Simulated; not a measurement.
Here is a calculation.

File input.yaml:

```yaml
crystal:
  lattice:
    - [0.0, 2.03, 2.03]
    - [2.03, 0.0, 2.03]
    - [2.03, 2.03, 0.0]
  atoms:
    - { symbol: Ti, position: [0.0, 0.0, 0.0] }
kpoints:
  mp_grid: { grid: [11, 11, 11] }
  band_path:
    path:
      - [0.0, 0.0, 0.0]
      - [0.5, 0.0, 0.5]
      - [0.5, 0.25, 0.75]
      - [0.375, 0.375, 0.75]
      - [0.0, 0.0, 0.0]
      - [0.5, 0.5, 0.5]
      - [0.625, 0.25, 0.625]
      - [0.5, 0.25, 0.75]
    npoints: 6
scf:
  occupations: { method: fermi_dirac, width: 0.05 }
hamiltonian:
  xc: r2scan
  pseudopotentials: { kind: all_electron, lapw: { basis_error: 0.001 } }
output:
  forces: true
  stress: true
  eigenvalues: true
```

Potentials or basis: all-electron LAPW, scalar-relativistic.

Run with:

```sh
$ dft run input.yaml --threads 1 --pin off --max-ram 3072MiB --backend cpu --events-out ev --progress --plain --runs-dir out
```

**Question.** What does it give for the pressure?

**Answer.** 4.3 GPa.

**Question.** Estimate the band gap along the path.

**Answer.** None (metal or under the smearing width).

Levels at the corners of the path, in eV from the Fermi level:
```
point  band 4  band 5  band 6  band 7  band 8  band 9
    Γ  -33.74   -6.57    1.04    1.04    1.04    2.93
    X  -34.01   -2.78   -1.87    3.01    4.07    4.26
    W  -34.02   -1.64   -0.42   -0.42    2.49    4.27
    K  -33.95   -1.84   -1.34    0.73    2.98    3.81
    Γ  -33.74   -6.57    1.04    1.04    1.04    2.93
    L  -33.83   -2.78    0.56    0.96    0.96    4.01
    U  -33.95   -1.84   -1.34    0.73    2.98    3.81
    W  -34.02   -1.64   -0.42   -0.42    2.49    4.27
```

The r2SCAN band structure behind this took 4.4 s of wall time on one thread of AMD EPYC 7R13 (Zen 3), with a peak memory of 0.3 GiB. The host was shared, so the time is rough. The program was a development build.
